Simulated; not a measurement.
**Band edges of MgTe (F-43m)**

```
CELL_PARAMETERS angstrom
0.00000 3.23200 3.23200
3.23200 0.00000 3.23200
3.23200 3.23200 0.00000
ATOMIC_POSITIONS crystal
Mg 0.00000 0.00000 0.00000
Te 0.25000 0.25000 0.25000
```

Conventional cell: a = 6.464 Å, b = 6.464 Å, c = 6.464 Å, α = 90.00°, β = 90.00°, γ = 90.00°. Mg (atom 1) is surrounded by 4 Te at 2.80 Å. Te (atom 2) is surrounded by 4 Mg at 2.80 Å.

Level of theory, where no other is named: r²SCAN, all-electron LAPW, scalar-relativistic. k mesh 6×6×6, fixed occupations, basis error target 1 meV/atom. The cell was relaxed by PAW under this functional. This phase needn't be the one found at ambient conditions.

Extrema are searched on a 10×10×10 mesh and refined by Newton steps; masses come from band slopes 0.005 Å⁻¹ away, 1/m* = (1/ħ²) d²E/dk², negative for holes (the finite step makes the lightest masses up to about 3 % heavy). k is in units of the reciprocal vectors.

(1) Where are the band edges, and is the gap direct?

(2) What are the electron masses at the edge?

(3) Several bands lie at or near the hole edge, or its surface isn't an ellipsoid. What are the masses by direction?

(4) Along the Cartesian direction 010 the conduction slope is 0.1992 eV·Å one step out. What is it four steps out, and what does that say?

(5) What electronic dielectric constant and refractive index follow from the same bands (independent particles)?

(6) What gap does PAW give in the same cell?

(7) Cells strained by ±0.5 % (all lengths, zz alone, equal engineering shears γ in yz, zx, xy; ions relaxed) give deformation potentials. How do the edge levels move, in eV per unit strain against the centre of the top valence set?

## Answers

(1) The valence maximum lies at Gamma (0.000, 0.000, 0.000) and the conduction minimum at Gamma (0.000, 0.000, 0.000), so the generalised Kohn-Sham gap of 3.112 eV is direct. A further conduction extremum at X (0.000, -0.500, -0.500) lies 0.117 eV from the edge (3 equivalent points). A further conduction extremum at L (0.000, 0.000, -0.500) lies 0.722 eV from the edge (4 equivalent points).

(2) The principal masses are 0.191, 0.191, 0.191 mₑ. One valley has a density-of-states mass (m₁m₂m₃)^(1/3) = 0.191; the direction-averaged conductivity mass 3/Σ(1/mᵢ) is 0.191 mₑ.

(3) 

| direction | branch from the edge | its level at the point (eV from the edge) | m*/mₑ |
| --- | --- | --- | --- |
| 100 | 1 | 0.000 | -0.896 |
| 100 | 2 | 0.000 | -0.896 |
| 100 | 3 | 0.000 | -0.232 |
| 110 | 1 | 0.000 | -8.14 |
| 110 | 2 | 0.000 | -0.896 |
| 110 | 3 | 0.000 | -0.188 |
| 111 | 1 | 0.000 | -2.2 |
| 111 | 2 | 0.000 | -2.2 |
| 111 | 3 | 0.000 | -0.177 |
| 11-2 | 1 | 0.000 | -2.44 |
| 11-2 | 2 | 0.000 | -1.27 |
| 11-2 | 3 | 0.000 | -0.187 |

(4) 0.7932 eV·Å, 3.981 times the first; a parabola would give 4, so the band is nearly parabolic here.

(5) ε∞ = (5.24, 5.24, 5.24), so n ≈ √ε∞ = 2.29 (mean over directions) well under the gap and the normal reflectivity is ((n − 1)/(n + 1))² = 0.154. With the conductivity mass, a hydrogenic donor screened by ε∞ alone would bind by 13.6 eV × m*/ε∞² = 95 meV; static screening by the ions makes it shallower. Local fields, left out here, lower ε∞ by several per cent.

(6) 3.109 eV, -3 meV from the LAPW value.

(7) 

| point | k | side | bands | level (eV) | d/dlnV | d/dε_zz | d/dγ | split/ε_zz | split/γ |
| --- | --- | --- | --- | --- | --- | --- | --- | --- | --- |
| Gamma | 0.00 0.00 0.00 | valence | 3 | 0.000 | 0.00 | 0.00 | 0.00* | 2.88 | 9.27 |
| Gamma | 0.00 0.00 0.00 | conduction | 1 | 3.112 | -4.82 | -4.82 | 0.00* | – | – |
| X | 0.00 -0.50 -0.50 | valence | 2 | -1.196 | 1.61 | 0.05 | 0.00* | 0.61 | 8.41 |
| X | 0.00 -0.50 -0.50 | conduction | 1 | 3.229 | 1.27 | 0.33 | 0.00* | – | – |
| X | -0.50 -0.50 0.00 | valence | 2 | -1.196 | 1.61 | 4.73 | 0.00* | 0.00 | 8.41 |
| X | -0.50 -0.50 0.00 | conduction | 1 | 3.229 | 1.27 | 3.15 | 0.00* | – | – |
| L | 0.00 -0.50 0.00 | valence | 2 | -0.422 | 0.52 | 0.52 | -1.69 | 5.26 | 5.07 |
| L | 0.00 -0.50 0.00 | conduction | 1 | 3.835 | -2.68 | -2.68 | -2.70 | – | – |
| L | -0.50 -0.50 -0.50 | valence | 2 | -0.422 | 0.52 | 0.52 | 5.07 | 5.26 | 0.00 |
| L | -0.50 -0.50 -0.50 | conduction | 1 | 3.835 | -2.68 | -2.68 | 8.09 | – | – |

For the triplet at Γ the single level moves against the pair by 3bε_zz and by 3√3 d (γ/2), so b = -0.96 eV and d = -3.57 eV.

Sets with another level within 0.15 eV are left out, since it mixes in under strain; the reference set stays in any case. Entries marked * vanish by symmetry to first order; what they show is the residue of the finite step. These cells use a basis error target of 0.5 meV/atom.

Keep in mind: no spin-orbit coupling on heavy atoms; semilocal gaps are low, and what follows the gap (onsets, screening, light masses) shifts with it; without spin-orbit coupling, bands that meet at the valence top are not the light and heavy holes of experiment; the frozen-core PAW files of the compared runs were fitted under PBE, their cores solved anew for this functional.

Run times: 12 timed runs behind this (inputs of 2 atoms) needed 5.4 to 24 s of wall time each (median 7 s), on one thread of AMD EPYC 9R45 (Zen 5). For example: r2SCAN band structure, 19 s. Launch command: `dft run input.yaml --threads 1 --pin off --max-ram 3072MiB --backend cpu --events-out ev --progress --plain --runs-dir out`. The hosts were shared, so the times are rough. The program was a development build.
